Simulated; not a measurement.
One input, then a changed one: InHg

First run: DFT, PBE, PAW with the program's default frozen-core files, scalar-relativistic.

Command: `dft run input.yaml --threads 2 --pin off --max-ram 5120MiB --backend cpu --events-out ev --progress --plain --runs-dir out` It took 29 s on 2 threads of Arm Neoverse V2, with other jobs on the host, peak memory 0.57 GiB.

```yaml
crystal:
  lattice:
    - [1.796, 1.0369210835, 4.3573333333]
    - [-1.796, 1.0369210835, 4.3573333333]
    - [0.0, -2.0738421669, 4.3573333333]
  atoms:
    - { symbol: In, position: [0.5, 0.5, 0.5] }
    - { symbol: Hg, position: [0.0, 0.0, 0.0] }
kpoints:
  mp_grid: { grid: [14, 14, 14] }
scf:
  occupations: { method: fermi_dirac, width: 0.05 }
hamiltonian:
  xc: pbe
  pseudopotentials: { kind: paw }
output:
  forces: true
  stress: true
  write_density: true
  write_potential: true
  elf: true
  volumetric_format: npy
relax:
  f_tol: 0.005
  max_steps: 50
  cell: {}
```

The cell is entry 2300552 of the Crystallography Open Database, unrelaxed.

This run: cell and atoms relaxed.

It converges in 30 SCF iterations over all geometries at a pressure of 0.00 GPa, ending at 27.28 Å³/atom, cutoff 420 eV.

The input is then changed:

```diff
 scf:
-  occupations: { method: fermi_dirac, width: 0.05 }
+  occupations: { method: tetrahedron_uncorrected }
 hamiltonian:
```

Task: What does the second run give?

Result: It converges in 34 SCF iterations over all geometries, ending at 27.59 Å³/atom, cutoff 420 eV, free energy +28.7 meV/atom against the first run's. Results part of its log:
```
Warning: relax: with tetrahedron occupations the Hellmann–Feynman forces and the energy need not agree along the walk (scf.occupations.method in the input reference, under Limitations); prefer a smearing scheme for the relaxation and re-run the relaxed geometry with tetrahedron occupations for the final energies/DOS
basis re-selected at this cell: Δ(F+E_penalty+E_count) = -1.445e-3 eV, ΔP = -0.020 GPa vs the last step (what re-selecting the basis moved, of the pressure what is left beyond the Pulay correction that the steps carried, after the strain that the cell walked since its last selection, with what the two solves' SCF thresholds leave and, on support functions, any second-order correction that the steps lacked; it is no measure of the basis error at this ecutwfc). This SCF's stress stands 2.24e-2 GPa from its target on what of the cell is left free (relax.cell.stress_tol is 5.00e-2 GPa) and its largest allowed force component is 1.77e-30 eV/Å (relax.f_tol is 5.00e-3 eV/Å): within both
SCF converged after 6 iterations
Free energy (F): -19411.263519 eV
Harris-Foulkes:  -19411.263519 eV  (|F-HF|=0.00e0)
Internal energy: -19411.263519 eV  (E = F + TS)
E sigma→0 (E₀):  -19411.263519 eV
Fermi energy:    10.944140 eV
--- Per-component energies (eV) ---
  E_band       = -483.843010
  E_kinetic    = 844.706911
  E_local      = -4041.265055  (includes V_loc(G=0)·N_el)
  E_nonlocal   = 437.704133
  E_hartree    = 1689.025059
  E_xc         = -436.417359
  E_vxc        = -362.183955  (∫ρ·V_xc dr)
  E_paw        = -14096.468965  (= ΣΔE_a)
[... lines left out ...]
       -0.000000      -0.015786      -0.000000
        0.000000      -0.000000      -0.022396
  P = ⅓ Tr σ = -0.0180 GPa (-0.180 kbar)
--- Band table (eV; the first three rows and the last of 288) ---
  k-point 0: bands = ["-104.1180", "-52.5739", "-52.5387", "-52.5387", "-3.6692", "-3.6606", "-3.6606", "-3.6047", "-3.6047", "2.0848", "3.7655", "3.9869", "3.9869", "4.1349", "4.1349", "10.2943", "11.1313", "16.5999", "16.5999", "20.1914", "20.5052"]
  k-point 1: bands = ["-104.1180", "-52.5739", "-52.5388", "-52.5387", "-3.6664", "-3.6604", "-3.6552", "-3.6071", "-3.6044", "2.1648", "3.7835", "3.9766", "4.0044", "4.1106", "4.1266", "10.2381", "11.3184", "15.9896", "16.5114", "19.7252", "19.8973"]
  k-point 2: bands = ["-104.1180", "-52.5739", "-52.5392", "-52.5388", "-3.6687", "-3.6499", "-3.6406", "-3.6137", "-3.6030", "2.4010", "3.8218", "3.9602", "4.0494", "4.0504", "4.1067", "10.1373", "11.7705", "14.7346", "16.2933", "18.5080", "19.1919"]
  k-point 287: bands = ["-104.1180", "-52.5740", "-52.5387", "-52.5387", "-3.6511", "-3.6511", "-3.6509", "-3.5901", "-3.5901", "3.6511", "3.9187", "3.9187", "4.0767", "4.1023", "4.1023", "4.5576", "17.5855", "17.5855", "18.5538", "18.5538", "19.1542"]
--- Relaxed structure (5 steps of the walk, 5 accepted, 1 SCFs on fresh bases) ---
  F+E_penalty+E_count = -19411.26351939 eV   max|allowed force component| = 1.767e-30 eV/Å   (the final SCF, on the basis selected at the relaxed cell)
  cell:  # Å, volume = 55.1727 Å³
    - [1.8792912579448016, 1.0850093136773908, 4.509678049517529]
    - [-1.8792912579448016, 1.0850093136773908, 4.509678049517529]
    - [-3.407019931507261e-34, -2.1700186273030337, 4.50967804952998]
  atoms:
    - { symbol: In, position: [0.5, 0.5, 0.4999999999999999] }
    - { symbol: Hg, position: [-1.4542706243490617e-34, -1.448685498999949e-34, -1.7610371295937267e-34] }
```
